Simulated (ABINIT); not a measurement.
# SiC (Moissanite 3C) (F-43m) in ABINIT: a series of runs, part 2 of 2

ABINIT 10.8.3 (patched build). The steps go on from the part before.

## 3. Single point, AM05

Contents of run.abi:

```
# Pseudopotentials
pp_dirpath "./"
pseudos "Si.GGA_PBE-JTH.xml, C.GGA_PBE-JTH.xml"

# Structure
acell 3.0815713524 3.0815713524 3.0815713524 Angstrom
rprim
     0.0000000000     0.7071067812     0.7071067812
     0.7071067812     0.0000000000     0.7071067812
     0.7071067812     0.7071067812     0.0000000000
ntypat 2
znucl 14 6
natom 2
typat 1 2
xred
     0.0000000000     0.0000000000     0.0000000000
     0.7500000000     0.7500000000     0.7500000000

# Plane-wave basis
ecut 625.861884 eV
pawecutdg 45.0
pawxcdev 0

# k points
kptopt 1
ngkpt 10 10 10
nshiftk 1
shiftk 0.0 0.0 0.0

# Exchange and correlation
ixc -120135

# Bands and occupations
nband 8
occopt 3
tsmear 0.05 eV

# SCF cycle
nstep 100
tolvrs 1.0e-9

# Output
iomode 3
prtwf 0
prtden 0
prteig 0
prtebands 0
enunit 2
```

Potentials or basis: JTH PAW PBE v2.0.

On the command line:

```bash
> abinit run.abi > log 2>&1
```

run.abo:

```text
.Version 10.8.3 of ABINIT
 Symmetries : space group F-4 3 m (#216); Bravais cF (face-center cubic)
================================================================================
 Values of the parameters that define the memory need of the present run
     intxc =       0    ionmov =       0      iscf =      17    lmnmax =       8
     lnmax =       4     mgfft =      27  mpssoang =       2    mqgrid =    3001
     natom =       2  nloc_mem =       2    nspden =       1   nspinor =       1
    nsppol =       1      nsym =      24    n1xccc =       1    ntypat =       2
    occopt =       3   xclevel =       2
       mpw =         748          nfft =       19683          nkpt =          47
 PAW method is used; the additional fine FFT grid is defined by:
   mgfftf=        36    nfftf =     46656
================================================================================
================================================================================

--------------------------------------------------------------------------------
------------- Echo of variables that govern the present computation ------------
--------------------------------------------------------------------------------
 -outvars: echo values of preprocessed input variables --------
            acell      5.8233258935E+00  5.8233258935E+00  5.8233258935E+00 Bohr
              amu      2.80855000E+01  1.20110000E+01
             ecut      2.30000000E+01 Hartree
           enunit           2
              ixc     -120135
         kptrlatt       10    0    0      0   10    0      0    0   10
          kptrlen      5.82332589E+01
            natom           2
            nband           8
            ngfft          27      27      27
          ngfftdg          36      36      36
             nkpt          47
            nstep         100
             nsym          24
           ntypat           2
           occopt           3
        pawecutdg      4.50000000E+01 Hartree
         pawxcdev           0
           prtden           0
        prtebands           0
           prteig           0
            prtwf           0
            rprim      0.0000000000E+00  7.0710678120E-01  7.0710678120E-01
                       7.0710678120E-01  0.0000000000E+00  7.0710678120E-01
                       7.0710678120E-01  7.0710678120E-01  0.0000000000E+00
          spgroup         216
[... 155 lines left out ...]
 kpt#   1, nband=  8, wtk=  0.00100, kpt=  0.0000  0.0000  0.0000 (reduced coord)
  -0.28329    0.28376    0.28376    0.28376    0.51139    0.54857    0.54857    0.54857
      occupation numbers for kpt#   1
   2.00000    1.99999    1.99999    1.99999    0.00000    0.00000    0.00000    0.00000
 prteigrs : prtvol=0 or 1, do not print more k-points.

 Fermi (or HOMO) energy (eV) =   8.36205   Average Vxc (eV)= -11.57743
 Eigenvalues (   eV  ) for nkpt=  47  k points:
 kpt#   1, nband=  8, wtk=  0.00100, kpt=  0.0000  0.0000  0.0000 (reduced coord)
  -7.70878    7.72155    7.72155    7.72155   13.91571   14.92723   14.92723   14.92723
 prteigrs : prtvol=0 or 1, do not print more k-points.

--- !EnergyTerms
iteration_state     : {dtset: 1, }
comment             : Components of total free energy in Hartree
kinetic             :  5.05249690200819E+00
hartree             :  1.15021944322030E+00
xc                  : -4.54293055243908E+00
Ewald energy        : -1.04656108773520E+01
psp_core            :  5.21729746777271E-01
local_psp           : -3.97684342757114E+00
PAW spherical_terms :  2.56540548861963E+00
internal            : -9.69553327673687E+00
'-kT*entropy'       : -1.77265996036335E-09
total_energy        : -9.69553327850953E+00
total_energy_eV     : -2.63828900902285E+02
...

--- !EnergyTermsDC
iteration_state     : {dtset: 1, }
comment             : '"Double-counting" decomposition of free energy'
band_energy         :  5.28395768533066E-01
Ewald energy        : -1.04656108773520E+01
psp_core            :  5.21729746777271E-01
xc_dc               : -1.66247980225242E+00
PAW spherical_terms :  1.38243141060188E+00
internal            : -9.69553375369224E+00
'-kT*entropy'       : -1.77265996036335E-09
total_energy_dc     : -9.69553375546490E+00
total_energy_dc_eV  : -2.63828913880902E+02
...

--- !EnergyTermsWithPAWCore
iteration_state     : {dtset: 1, }
comment             : 'Components of total free energy, including PAW core contributions'
Total energy        : -3.27009754690996E+02
Total energy DC     : -3.27009755167951E+02
Total energy (eV)   : -8.89838874110018E+03
Total energy DC (eV): -8.89838875407879E+03
...

 Cartesian components of stress tensor (hartree/bohr^3)
  sigma(1 1)=  3.60836145E-05  sigma(3 2)=  0.00000000E+00
  sigma(2 2)=  3.60836145E-05  sigma(3 1)=  0.00000000E+00
  sigma(3 3)=  3.60836145E-05  sigma(2 1)=  0.00000000E+00

-Cartesian components of stress tensor (GPa)         [Pressure= -1.0616E+00 GPa]
- sigma(1 1)=  1.06161659E+00  sigma(3 2)=  0.00000000E+00
- sigma(2 2)=  1.06161659E+00  sigma(3 1)=  0.00000000E+00
- sigma(3 3)=  1.06161659E+00  sigma(2 1)=  0.00000000E+00

== END DATASET(S) ==============================================================
================================================================================

 -outvars: echo values of variables after computation  --------
            acell      5.8233258935E+00  5.8233258935E+00  5.8233258935E+00 Bohr
           etotal     -9.6955337555E+00
            fcart      3.3717627143E-29  3.3717627143E-29 -1.0115288143E-28
                      -3.3717627143E-29 -3.3717627143E-29  1.0115288143E-28
            rprim      0.0000000000E+00  7.0710678120E-01  7.0710678120E-01
                       7.0710678120E-01  0.0000000000E+00  7.0710678120E-01
                       7.0710678120E-01  7.0710678120E-01  0.0000000000E+00
           strten      3.6083614453E-05  3.6083614453E-05  3.6083614453E-05
                       0.0000000000E+00  0.0000000000E+00  0.0000000000E+00
           xangst      0.0000000000E+00  0.0000000000E+00  0.0000000000E+00
                       3.2685000001E+00  3.2685000001E+00  3.2685000001E+00
             xred      0.0000000000E+00  0.0000000000E+00  0.0000000000E+00
                       7.5000000000E-01  7.5000000000E-01  7.5000000000E-01
 Calculation completed.
```

Results:

* Free energy: -263.8289 eV
* Pressure: -1.1 GPa
* Band gap on the k mesh: 1.24 eV, indirect (least direct gap 4.48 eV)
* Valence electrons inside the program's atomic spheres: Si 1.69; C 2.55

Caveat: the PAW data sets were made with another functional, which shifts forces and pressure a little.

## 4. Against experiment

Step 2. Against the measured gap of SiC, 2.4 eV (indirect; quoted in “Insight into the structural, elastic and electronic properties of a new orthorhombic 6O-SiC polytype”, 2020, pmc:7200658), the calculated 1.70 eV is off by -0.70 eV. The value is that of BLYP on a finite k mesh, which can miss the band edges, without temperature or zero-point motion. Semilocal functionals fall short of measured gaps as a rule.

Step 3. Against the measured gap of SiC, 2.4 eV (indirect; quoted in “Insight into the structural, elastic and electronic properties of a new orthorhombic 6O-SiC polytype”, 2020, pmc:7200658), the calculated 1.24 eV is off by -1.16 eV. The value is that of AM05 on a finite k mesh, which can miss the band edges, without temperature or zero-point motion. Semilocal functionals fall short of measured gaps as a rule.
